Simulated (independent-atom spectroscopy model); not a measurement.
Rb₂CaH₄: photoelectron survey

Material: Rb₂CaH₄, density 2.381 g/cm³ (from a cell in the Crystallography Open Database). Simulated without chemical shifts from Dirac-Slater cross sections, dipole angular factors and TPP-2M paths; analyser transmission is flat. The TPP-2M gap parameter is set to 0, which shortens the paths if the solid is an insulator. At this photon energy non-dipole terms are ignored and TPP-2M is extrapolated. Listed are full shells bound by more than 14 eV, with kinetic energy above 150 eV and area above 1 % of the strongest (a doublet is listed only if both partners pass the cuts on binding and kinetic energy, and then whole if its stronger partner passes 1 %); Auger lines and the 2s levels of N, O and F are left out, and shallow levels are bands in real solids.

Input settings:

```yaml
task: "xps"
elements: ["Rb", "Ca", "H"]
counts: [2, 1, 4]
density: 2.381   # g/cm^3
photon_energy: 2984.3   # eV
source_analyser_angle: 54.7   # deg
valence_electrons: 8
tpp_gap_parameter: 0.0   # eV
```

Conditions: photon energy 2984.3 eV, 54.7° between source and analyser.

```tsv
binding energy (eV)	assignment	relative intensity
15.3	Rb 4p3/2	2.6
16.3	Rb 4p1/2	1.4
25.4	Ca 3p	1.0
30.5	Rb 4s	2.1
44.3	Ca 3s	1.2
112.0	Rb 3d5/2	7.1
113.0	Rb 3d3/2	4.9
239.1	Rb 3p3/2	23.7
248.7	Rb 3p1/2	12.6
326.7	Rb 3s	14.4
346.2	Ca 2p3/2	5.5
349.7	Ca 2p1/2	2.9
438.4	Ca 2s	8.4
1804.0	Rb 2p3/2	100.0
1864.0	Rb 2p1/2	51.1
2065.0	Rb 2s	32.7
```

No peak is listed for H: its lines are not excited, lie outside the range or fall under the cut.
